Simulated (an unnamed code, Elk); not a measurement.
Ti: energy against volume and a worked fit

Symmetry: Fm-3m, No. 225, cubic system. The conventional cell has a = 4.060 Å, b = 4.060 Å, c = 4.060 Å, α = 90.00°, β = 90.00°, γ = 90.00°. Ti (site symmetry m-3m) is surrounded by 12 Ti at 2.87 Å.

This isn't the form of Ti at room conditions, which is hcp.

The cell was scaled at fixed shape and fractions and run with Elk, all-electron APW+lo, large basis; LDA, k mesh 11 × 11 × 11 on the cell of 1 atom, fermi-dirac occupations of 0.05 eV, no spin polarisation, no spin-orbit coupling. Energies are those that the program minimises, any entropy of the smearing included. For a metal such a mesh isn't converged to the digits shown.

| V (Å³/atom) | energy over the lowest row (meV/atom) |
| --- | --- |
| 15.7270 | 1.68 |
| 16.0616 | 0.00 |
| 16.3962 | 3.63 |
| 16.7309 | ? |
| 17.0655 | 24.87 |
| 17.4001 | 41.63 |
| 17.7347 | 62.00 |

**Question.** Fit the third-order Birch-Murnaghan form, give V0, B0 and B′, and predict the energy left open.

**Answer.** With y = (V0/V)^(2/3), E = E0 + (9 V0 B0/16) [(y - 1)³ B′ + (y - 1)² (6 - 4y)]. Least squares through the rows shown give V0 = 15.9952 Å³/atom, E0 = -0.10 meV, B0 = 123.6 GPa (1 eV/Å³ = 160.218 GPa) and B′ = 3.66, with a largest miss of 0.01 meV. At V = 16.7309 the form with these constants gives 12.07 meV; the run gave 12.06 meV an atom. Other set-ups at this level, from all their volumes (Å³/atom, GPa): unnamed code, all-electron LAPW, scalar-relativistic: V0 15.994, B0 123.5.

Wall-clock times: LDA equation of state in the unnamed code, 18 s on one thread, on AMD EPYC 7R13 (Zen 3). The hosts were shared, and the unnamed code was a development build.
